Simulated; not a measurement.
# RuSi: changing the pressure

The cell as given:

It takes space group Pm-3m (No. 221, cubic). The conventional cell has a = 2.916 Å, b = 2.916 Å, c = 2.916 Å, α = 90.00°, β = 90.00°, γ = 90.00°. Ru (site symmetry m-3m) is surrounded by 8 Si at 2.53 Å. Si (site symmetry m-3m) is surrounded by 8 Ru at 2.53 Å.

The cell comes from a database or a generator and needn't be the stable form of this composition.

Kept alike: task relaxation of cell and atoms; functional PBEsol; k mesh 9 × 9 × 9; occupations fermi-dirac, width 0.05 eV; no spin polarisation. Program: an electronic-structure code, all-electron LAPW, scalar-relativistic. The mesh is that of the run's cell of 2 atoms. No spin-orbit coupling.

| run | volume (Å³/atom) |
| --- | --- |
| A | 12.124 |
| B | 11.284 |
| C | 12.335 |
| D | 11.585 |
| E | 11.930 |

The relaxations keep at least the cell's symmetry (Pm-3m). The runs follow the start's structure, whether or not it is the stable one at these pressures. P is the pressure aimed at, which the runs meet within some hundredths to tenths of a GPa.

Q: The runs differ in the pressure alone: 0; 5; 10; 20; 30 GPa. Which run is which?

A: Run A is 5 GPa; run B is 30 GPa; run C is 0 GPa; run D is 20 GPa; run E is 10 GPa. The volume falls from 12.335 to 11.284 Å³/atom between 0 and 30 GPa. The volume falls ever more slowly, since the solid stiffens under load. At the pressures aimed at, which the runs meet within some tenths of a GPa, the step from 0 to 5 GPa gives a mean bulk modulus near 290 GPa, the last step 380 GPa.

Run times: 5 timed runs behind this (PBEsol cell relaxation; inputs of 2 atoms) took 18 to 25 s of wall time each (median 22 s), on one thread of Arm Neoverse V1. Launch command: `dft run input.yaml --threads 1 --pin off --max-ram 3072MiB --backend cpu --events-out ev --progress --plain --runs-dir out`. The hosts were shared with other jobs. The program was a development build.
